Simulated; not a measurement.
# CoTe2 (P-3m1): convergence with wavefunction cutoff

Aim: find how far wavefunction cutoff must go before the results for CoTe2 settle, at PBE. This setting moves, with any that are tied to it; all else stays.

Everything below comes from runs of the program. Logs are shortened: lines on timing, memory, paths and dates and some standing lists are left out, and cuts for length are marked.

**1. Starting point**

It takes space group P-3m1 (No. 164, trigonal). The conventional cell has a = 3.757 Å, b = 3.757 Å, c = 5.628 Å, α = 90.00°, β = 90.00°, γ = 120.00°. Around Te (site symmetry 3m) lie 3 Co at 2.54 Å. Around Co (site symmetry -3m) lie 6 Te at 2.54 Å.

Measurements of this composition are mostly on another form, of space group No. 58.

**2. With wavefunction cutoff 400 eV**

Input file input.yaml:

```yaml
crystal:
  lattice:
    - [3.7573615681, 0.0, 0.0]
    - [-1.878680784, 3.2539705691, 0.0]
    - [0.0, 0.0, 5.627757179]
  atoms:
    - { symbol: Te, position: [0.3333333333, 0.6666666667, 0.23537957] }
    - { symbol: Te, position: [0.6666666667, 0.3333333333, 0.76462043] }
    - { symbol: Co, position: [0.0, 0.0, 0.0], spin: 2.0 }
hamiltonian:
  xc: pbe
  pseudopotentials: { kind: nc, accuracy: stringent }
magnetization:
  spin_polarized: true
kpoints:
  mp_grid: { grid: [7, 7, 4] }
scf:
  occupations: { method: methfessel_paxton, width: 0.1 }
output:
  forces: true
  stress: true
  eigenvalues: true
basis:
  ecutwfc: "400 eV"
```

Potentials or basis: PseudoDojo stringent (PBE files).

Started as:

```
$ dft run input.yaml --threads 2 --pin off --max-ram 5632MiB --backend cpu --events-out ev --progress --plain --runs-dir out
```

Standard output:

```text
Warning: basis.ecutwfc = 400 eV is below the records' recommended 1450 eV, and the density's cutoff is lower with it unless basis.ecutrho_ratio is high enough to keep the records' density cutoff: compare with a run at a higher cutoff
Warning: RAYON_NUM_THREADS=2 ignored (pool sized by the plan → 2); use --threads N
Engine: dft, aarch64-unknown-linux-gnu
Pseudopotentials: kind: nc
Pseudopotential: Te, nc, valence charge 24, recommended cutoff 1450 eV (normal), Te.nc.paw (PseudoDojo's, or run here from an input of PseudoDojo's; its table is named by hamiltonian.pseudopotentials.accuracy)
Pseudopotential: Co, nc, valence charge 17, recommended cutoff 1414.992085 eV (normal), Co.nc.paw (PseudoDojo's, or run here from an input of PseudoDojo's; its table is named by hamiltonian.pseudopotentials.accuracy)
Functional definition: PBE
  parameter kappa = 0.804
  parameter beta = 0.06672455060314922
  exchange = pbe_x(kappa = kappa, mu = beta*pi^2/3)
  correlation = pbe_c(beta = beta)
Crystal: 3 atoms, lattice volume = 68.807 Å³
Basis set: ecut = 400 eV, 1231 PW (Γ), exchange–correlation on 50×50×80 points (8 copies of the dense FFT grid, shifted against one another)
Bands: 41, of which v1, the nominal top of the filled ones, is band 33 counted from 1 (32 counted from 0)
Symmetry: 12 space group operations
Space group: P-3m1 (ITA 164), of the structure as read, at distance tolerance 4.1e-5 Å
Magnetic group: BNS 164.85 (UNI 1315), of the structure as read, at distance tolerance 4.1e-5 Å
k-points: 28 of 196
Non-local potential: Te, projectors of the file, l = 0: 2, l = 1: 2, l = 2: 2, l = 3: 2
Non-local potential: Co, projectors of the file, l = 0: 2, l = 1: 2, l = 2: 2
Initial density: superposition of atomic densities (chi_scale 0.1, normalization cell)
Starting moments: Σ|m| = 2 μB on 1 of 3 sites
Initial wavefunctions: pseudopotential atomic-orbital guess
Functional: x = pbe(κ = 0.804, μ = 0.2195149727645171), c = pbe(β = 0.06672455060314922)
SCF iter   1: F=—  HF=-19010.235366 eV  |F-HF|=—  |Δ(HF+E_count)|=         —  Δρ=5.75e-1 (↑5.75e-1 ↓4.71e-1)  dr2=3.20e2  dr2_m=4.46e0  M=1.003 μB ∫|m|=1.152 μB  β_m=0.30  ethr=3.10e-3  ⟨swp⟩=9.0  Hψ=12336  notcnv=0
preconditioner: auto → Kerker (q_TF=auto, 2.703 Å⁻¹)  [metal: Δε(μ)=0.037 eV  Ē_g=21.294 eV  σ=0.100 eV  W_gap=0.30  n_scr=22 (ndim 8)  ℏωp=28.7 eV  f_vac=0.033  D(μ)=1.53/eV (n_scr^D=8)]
spin=Collinear: Kerker preconditioning applied to the charge; magnetization (m = ρ↑ − ρ↓) channel mixes plain (no charge-response kernel on spin).
SCF iter   2: F=—  HF=-18930.082926 eV  |F-HF|=—  |Δ(HF+E_count)|=    8.02e1  S|Δr|=    0.00e0  Δρ=3.72e-1 (↑3.72e-1 ↓3.14e-1)  dr2=9.29e1  dr2_m=2.03e0  M=0.738 μB ∫|m|=0.945 μB  β_m=0.30  ethr=3.10e-3  ⟨swp⟩=4.2  Hψ=6027  notcnv=0  defer=129
spin-set hold released at iteration 2 (site moments show no strong build): the magnetisation degrees of freedom join the quasi-Newton model from the next iteration; the mixer history was kept
SCF iter   3: F=—  HF=-18891.066932 eV  |F-HF|=—  |Δ(HF+E_count)|=    3.90e1  S|Δr|=    0.00e0  Δρ=1.65e-1 (↑1.55e-1 ↓1.65e-1)  dr2=3.20e1  dr2_m=1.53e0  M=0.120 μB ∫|m|=0.316 μB  β_m=0.30  ethr=3.10e-3  ⟨swp⟩=4.1  Hψ=6204  notcnv=0  defer=131
SCF iter   4: F=—  HF=-18889.395707 eV  |F-HF|=—  |Δ(HF+E_count)|=    1.67e0  S|Δr|=    0.00e0  Δρ=1.44e-1 (↑1.44e-1 ↓1.09e-1)  dr2=5.19e1  dr2_m=7.10e-1  M=0.521 μB ∫|m|=0.569 μB  β_m=0.28  ethr=3.10e-3  ⟨swp⟩=4.7  Hψ=5844  notcnv=0  defer=140
[... 18 lines left out ...]
SCF converged after 19 iterations
Magnetization: 0.0000 μB (32.5000 up, 32.5000 down)
Absolute magnetization: 0.0000 μB (∫|ρ↑−ρ↓|)
Spin contamination: 0.0000 ħ² per cell (⟨S²⟩ above its minimum at these occupations)
Per-site moments (μB) at R_I (Å): [(1.0308839573194425e-6, 1.0484840920999643), (1.0308839576922318e-6, 1.048484092099964), (-2.028745409553077e-6, 1.048484092099964)]
Free energy (F): -18882.235636 eV
Harris-Foulkes:  -18882.235636 eV  (|F-HF|=1.89e-10)
Internal energy: -18882.233159 eV  (E = F + TS)
E sigma→0 (E₀):  -18882.235016 eV
Entropy (-TS):   -0.002477 eV (-0.826 meV/atom)
Fermi energy:    14.094462 eV
Step filling:    the computed levels leave a gap of 0.0000 eV = 0.0 smearing widths at the electron count; against every level under it full and every level over it empty, smearing changes F+E_penalty+E_count by -1.285 meV and its σ→0 estimate by -0.666 meV
--- Per-component energies (eV) ---
  E_band       = -2780.195630
  E_kinetic    = 5977.975285
  E_local      = -17586.275681  (includes V_loc(G=0)·N_el)
  E_nonlocal   = -702.082309
  E_hartree    = 5768.927403
  E_xc         = -2584.489529
  E_vxc        = -2007.665345  (∫ρ·V_xc dr)
  E_ewald      = -9756.288328
  E_smearing   = -0.002477  (= −TS)
  E_closure    = 0.000000  (closes the sum)
  Σ components = -18882.235636   (vs F -18882.235636, Δ=0.00e0)
--- Forces (eV/Å), atoms counted from 1 ---
  atom   1  Te     0.00000000    -0.00000000    -4.27656357
  atom   2  Te    -0.00000000     0.00000000     4.27656357
  atom   3  Co    -0.00000000     0.00000000    -0.00000000
  max |Σ_I F_I| component: 8.88e-16 eV/Å
--- Stress (GPa, compression-positive) ---
      -37.618487       0.000000      -0.000000
        0.000000     -37.618487       0.000000
        0.000000       0.000000     -27.968032
  P = ⅓ Tr σ = -34.4017 GPa (-344.017 kbar)
--- Band table (eV; the first three rows and the last of 56) ---
  k-point 0 ↑: bands = ["-168.8675", "-168.8656", "-111.6633", "-111.6113", "-111.6113", "-111.4777", "-111.4777", "-111.4029", "-108.6128", "-60.0400", "-60.0268", "-60.0268", "-19.0125", "-19.0125", "-18.8410", "-18.8400", "-18.8400", "-18.3515", "-18.3515", "-18.2696", "-18.1653", "-18.1653", "-0.6357", "1.9344", "7.9671", "10.8570", "10.8570", "13.0934", "13.0934", "13.5263", "14.6183", "14.6183", "15.8707", "17.0007", "17.0007", "18.8137", "18.8262", "21.4559", "21.4559", "24.2270", "24.5943"]
  k-point 1 ↑: bands = ["-168.8635", "-168.8532", "-111.7644", "-111.5037", "-111.5037", "-111.3587", "-111.3587", "-111.3209", "-108.6102", "-60.0479", "-59.9089", "-59.9089", "-18.9619", "-18.9619", "-18.7831", "-18.5029", "-18.5029", "-18.3602", "-18.3602", "-18.3413", "-17.9425", "-17.9425", "-0.4651", "1.5272", "8.8523", "10.8778", "10.8778", "13.1272", "13.1272", "13.4448", "14.3400", "14.4570", "14.4570", "17.2295", "17.2295", "18.9996", "19.8599", "21.2202", "21.2202", "23.2264", "23.9311"]
  k-point 2 ↑: bands = ["-168.9136", "-168.9045", "-112.7307", "-112.3901", "-112.0901", "-112.0901", "-112.0360", "-112.0360", "-108.6315", "-61.2371", "-60.6388", "-60.6388", "-20.1669", "-20.0643", "-20.0643", "-19.9916", "-19.6488", "-19.6488", "-19.3061", "-19.3061", "-19.1698", "-19.1698", "-0.2316", "1.0684", "9.9591", "10.5452", "10.5452", "12.0438", "12.3977", "12.3977", "13.0984", "14.1691", "14.1691", "17.1086", "17.1086", "19.1626", "20.4023", "20.8153", "20.8153", "22.3656", "22.8803"]
  k-point 27 ↓: bands = ["-168.8889", "-168.8811", "-112.2496", "-112.2038", "-112.0257", "-111.9399", "-111.8075", "-111.7236", "-108.6192", "-60.6839", "-60.6258", "-60.3426", "-19.9083", "-19.7423", "-19.6668", "-19.3819", "-19.3110", "-19.0977", "-19.0224", "-18.9760", "-18.8389", "-18.5647", "1.5885", "1.7704", "8.0625", "8.8492", "9.3661", "10.6392", "11.8025", "12.0598", "12.8714", "13.2173", "13.4417", "16.1618", "16.5937", "20.0731", "20.7481", "21.7670", "22.1782", "23.5401", "24.7081"]
```

Run time: 8.8 s. Hardware: 2 threads of Arm Neoverse V1, shared host; peak memory 0.34 GiB.

What came out:

```yaml
Free_energy: -18882.2356 eV
Pressure: -34.4 GPa
Largest_force: 4.277 eV/Å
Band_gap_on_the_k_mesh: none (metal or under the smearing width)
Net_moment: 0.00 μB per cell
Absolute_moment: 0.00 μB per cell
```

**3. With wavefunction cutoff 500 eV**

Edit input.yaml of step 2 so:

```diff
@@ -23,2 +23,2 @@
 basis:
-  ecutwfc: "400 eV"
+  ecutwfc: "500 eV"
```

Potentials or basis: PseudoDojo stringent (PBE files).

Started as:

```
$ dft run input.yaml --threads 2 --pin off --max-ram 5632MiB --backend cpu --events-out ev --progress --plain --runs-dir out
```

It took 11 s on 2 threads of Arm Neoverse V1, shared host; peak memory 0.39 GiB.

Results:

```
Free energy            : -19169.8754 eV
Pressure               : 7.1 GPa
Largest force          : 0.238 eV/Å
Band gap on the k mesh : none (metal or under the smearing width)
Net moment             : 0.00 μB per cell
Absolute moment        : 0.00 μB per cell
```

**4. With wavefunction cutoff 600 eV**

Edit input.yaml of step 3 so:

```diff
@@ -23,2 +23,2 @@
 basis:
-  ecutwfc: "500 eV"
+  ecutwfc: "600 eV"
```

Started as:

```
$ dft run input.yaml --threads 2 --pin off --max-ram 5632MiB --backend cpu --events-out ev --progress --plain --runs-dir out
```

It took 15 s on 2 threads of Arm Neoverse V1, shared host; peak memory 0.42 GiB.

What came out:

```
Free energy            : -19320.0815 eV
Pressure               : -10.8 GPa
Largest force          : 1.233 eV/Å
Band gap on the k mesh : none (metal or under the smearing width)
Net moment             : 0.00 μB per cell
Absolute moment        : 0.00 μB per cell
```

**5. With wavefunction cutoff 700 eV**

Edit input.yaml of step 4 so:

```diff
@@ -23,2 +23,2 @@
 basis:
-  ecutwfc: "600 eV"
+  ecutwfc: "700 eV"
```

Started as:

```
$ dft run input.yaml --threads 2 --pin off --max-ram 5632MiB --backend cpu --events-out ev --progress --plain --runs-dir out
```

Run time: 16 s. Hardware: 2 threads of Arm Neoverse V1, shared host; peak memory 0.48 GiB.

What came out:

```
Free energy            : -19396.1764 eV
Pressure               : -1.7 GPa
Largest force          : 0.198 eV/Å
Band gap on the k mesh : none (metal or under the smearing width)
Net moment             : 0.00 μB per cell
Absolute moment        : 0.00 μB per cell
```

**6. With wavefunction cutoff 850 eV**

Edit input.yaml of step 5 so:

```diff
@@ -23,2 +23,2 @@
 basis:
-  ecutwfc: "700 eV"
+  ecutwfc: "850 eV"
```

Potentials or basis: PseudoDojo stringent (PBE files).

Started as:

```
$ dft run input.yaml --threads 2 --pin off --max-ram 5632MiB --backend cpu --events-out ev --progress --plain --runs-dir out
```

Run time: 18 s. Hardware: 2 threads of Arm Neoverse V1, shared host; peak memory 0.55 GiB.

Results (log left out):

```yaml
Free_energy: -19442.0873 eV
Pressure: 0.4 GPa
Largest_force: 0.046 eV/Å
Band_gap_on_the_k_mesh: none (metal or under the smearing width)
Net_moment: 0.00 μB per cell
Absolute_moment: 0.00 μB per cell
```

**7. With wavefunction cutoff 1000 eV**

Edit input.yaml of step 6 so:

```diff
@@ -23,2 +23,2 @@
 basis:
-  ecutwfc: "850 eV"
+  ecutwfc: "1000 eV"
```

Started as:

```
$ dft run input.yaml --threads 2 --pin off --max-ram 5632MiB --backend cpu --events-out ev --progress --plain --runs-dir out
```

Run time: 20 s. Hardware: 2 threads of Arm Neoverse V1, shared host; peak memory 0.63 GiB.

It converged, with:

- Free energy: -19454.3860 eV
- Pressure: 1.0 GPa
- Largest force: 0.048 eV/Å
- Band gap on the k mesh: none (metal or under the smearing width)
- Net moment: 0.00 μB per cell
- Absolute moment: 0.00 μB per cell

**8. With wavefunction cutoff 1200 eV**

Edit input.yaml of step 7 so:

```diff
@@ -23,2 +23,2 @@
 basis:
-  ecutwfc: "1000 eV"
+  ecutwfc: "1200 eV"
```

Started as:

```
$ dft run input.yaml --threads 2 --pin off --max-ram 5632MiB --backend cpu --events-out ev --progress --plain --runs-dir out
```

Run time: 30 s. Hardware: 2 threads of Arm Neoverse V1, shared host; peak memory 0.77 GiB.

It converged, with:

```
Free energy            : -19457.0208 eV
Pressure               : 1.2 GPa
Largest force          : 0.079 eV/Å
Band gap on the k mesh : none (metal or under the smearing width)
Net moment             : 0.00 μB per cell
Absolute moment        : 0.00 μB per cell
```

**9. With wavefunction cutoff 1400 eV**

Edit input.yaml of step 8 so:

```diff
@@ -23,2 +23,2 @@
 basis:
-  ecutwfc: "1200 eV"
+  ecutwfc: "1400 eV"
```

Potentials or basis: PseudoDojo stringent (PBE files).

Started as:

```
$ dft run input.yaml --threads 2 --pin off --max-ram 5632MiB --backend cpu --events-out ev --progress --plain --runs-dir out
```

It took 40 s on 2 threads of Arm Neoverse V1, shared host; peak memory 0.89 GiB.

Results (log left out):

| Quantity | Value |
| --- | --- |
| Free energy | -19457.1547 eV |
| Pressure | 1.2 GPa |
| Largest force | 0.082 eV/Å |
| Band gap on the k mesh | none (metal or under the smearing width) |
| Net moment | 0.00 μB per cell |
| Absolute moment | 0.00 μB per cell |

**10. With wavefunction cutoff 1700 eV**

Edit input.yaml of step 9 so:

```diff
@@ -23,2 +23,2 @@
 basis:
-  ecutwfc: "1400 eV"
+  ecutwfc: "1700 eV"
```

Started as:

```
$ dft run input.yaml --threads 2 --pin off --max-ram 5632MiB --backend cpu --events-out ev --progress --plain --runs-dir out
```

Run time: 53 s. Hardware: 2 threads of Arm Neoverse V1, shared host; peak memory 1.1 GiB.

Results (log left out):

```yaml
Free_energy: -19457.1578 eV
Pressure: 1.2 GPa
Largest_force: 0.082 eV/Å
Band_gap_on_the_k_mesh: none (metal or under the smearing width)
Net_moment: 0.00 μB per cell
Absolute_moment: 0.00 μB per cell
```

**11. The series at a glance**

```tsv
wavefunction cutoff	energy less the tightest run, at zero smearing (meV/atom)	pressure (GPa)	largest force (eV/Å)	SCF cycles	CPU time (s)	peak memory (GiB)
400 eV	191640.84	-34.40	4.277	19	16	0.34
500 eV	95760.88	7.13	0.238	17	20	0.39
600 eV	45692.19	-10.82	1.233	19	29	0.42
700 eV	20327.20	-1.72	0.198	18	30	0.48
850 eV	5023.51	0.42	0.046	20	34	0.55
1000 eV	923.95	1.02	0.048	17	39	0.63
1200 eV	45.69	1.15	0.079	18	59	0.77
1400 eV	1.05	1.19	0.082	18	79	0.89
1700 eV	0.00	1.19	0.082	18	100	1.1
```

Against the tightest run, the pressure stays within 0.1 GPa from 1200 eV on; the largest force stays within 0.005 eV/Å from 1200 eV on. Not settled before the last step: the energy (to 1 meV/atom). The tightest run that finished is the yardstick and may itself not be fully converged.

Caveats: the starting moments collapsed, and a magnetic state may lie lower; this functional lacks dispersion, which binds the layers, so the pressure and a relaxed spacing across them are unreliable; the starting moments weren't kept.
